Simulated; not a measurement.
# CdCl2 (R-3m): exact exchange against the cheap answer (a further series)

One table from this session's results is given with a row withheld; the runs are named, their logs left out.

Method: DFT at several levels, plane waves, PAW.

1 further run of the same task is left out (set aside as unsound or not needed).

### Starting point

It takes space group R-3m (No. 166, trigonal). Conventional cell: a = 3.855 Å, b = 3.855 Å, c = 17.447 Å, α = 90.00°, β = 90.00°, γ = 120.00°. Cd (site symmetry -3m) has 6 Cl at 2.65 Å as nearest neighbours. Cl (site symmetry 3m) has 3 Cd at 2.65 Å as nearest neighbours.

Structure file:

```
Cd Cl
1.0
     1.92730    1.11273    5.81578
    -1.92730    1.11273    5.81578
     0.00000   -2.22545    5.81578
Cd Cl
1 2
Direct
  0.00000 0.00000 0.00000
  0.74915 0.74915 0.74915
  0.25085 0.25085 0.25085
```

An earlier run on this cell at PBE gave 1.78 GPa at 24.944 Å³/atom (8×8×8 mesh), mesh gap 3.45 eV.

The cell stays fixed from here on.

Levels to run, all on a 4×4×4 mesh: r²SCAN0 form (fraction 1/ε∞); HSE06 form (fraction 0.35); HSE06 form (fraction 0.15, screening 0.1 Å⁻¹); HSE06 form (fraction 0.35, screening 0.5 Å⁻¹). Hardware: 4 threads of Arm Neoverse N1, shared host.

An earlier series ran PBE on this mesh: volume 24.944 Å³/atom, pressure 1.82 GPa, gap on the mesh 3.45 eV.

Set-up of the first run:

input.yaml reads:

```yaml
crystal:
  lattice:
    - [1.9272967072, 1.1127252727, 5.8157763314]
    - [-1.9272967072, 1.1127252727, 5.8157763314]
    - [0.0, -2.2254505454, 5.8157763314]
  atoms:
    - { symbol: Cd, position: [0.0, 0.0, 0.0] }
    - { symbol: Cl, position: [0.7491519609, 0.7491519609, 0.7491519609] }
    - { symbol: Cl, position: [0.2508480391, 0.2508480391, 0.2508480391] }
  host: atoms
basis:
  ecutwfc: 500
  ecutrho_ratio: 4
kpoints:
  mp_grid: { grid: [4, 4, 4] }
hamiltonian:
  xc:
    exchange: r2scan
    correlation: r2scan
    exx: { coeff: inverse_dielectric }
scf:
  occupations: { method: gaussian, width: 0.05 }
  n_extra_bands: 10
output:
  forces: true
  stress: true
  eigenvalues: true
  populations: true
  dos: { projected: true, de: 0.02 }
```

On the command line:

```
dft run input.yaml --threads 4 --pin off --max-ram 6144MiB --backend cpu --events-out ev --progress --plain --runs-dir out
```

Among the steps run: r²SCAN0 form (fraction 1/ε∞); HSE06 form (fraction 0.35); HSE06 form (fraction 0.15, screening 0.1 Å⁻¹); HSE06 form (fraction 0.35, screening 0.5 Å⁻¹).

One table of the session follows, with a row left open; its other results are not shown here.

It belongs to the step «The sweep». 

| level | gap on the mesh (eV) | pressure (GPa) |
| --- | --- | --- |
| PBE (earlier series) | 3.45 | 1.8 |
| r²SCAN0 form (fraction 1/ε∞) | 6.38 | -0.5 |
| HSE06 form (fraction 0.35) | 5.43 | 0.2 |
| HSE06 form (fraction 0.15, screening 0.1 Å⁻¹) | 4.48 | 1.0 |
| HSE06 form (fraction 0.35, screening 0.5 Å⁻¹) | ? | ? |

**Question.** Estimate the row for HSE06 form (fraction 0.35, screening 0.5 Å⁻¹).

The run gave: gap on the mesh (eV): 4.54; pressure (GPa): 0.6. In the column «gap on the mesh (eV)» it lies between HSE06 form (fraction 0.15, screening 0.1 Å⁻¹) (4.48) and HSE06 form (fraction 0.35) (5.43).

To keep in mind: Gaps are over this coarse mesh alone, and total energies of different levels can't be compared. The program warned that the SCF threshold is loose for the stress of this hybrid run. Warnings in the runs' records: stress scf threshold loose, stress exchange threshold loose.

Run times: 6 timed runs behind this (inputs of 3 atoms) took 0.97 s to 1.7 min of wall time each (median 20 s), on 4 threads of Arm Neoverse N1. Among them: PBE single point, 0.97 s; PBE fixed-volume relaxation, 9.2 s. The times give a sense of scale, and aren't a controlled comparison. The machines were shared, so the times are rough. The program was a development build.
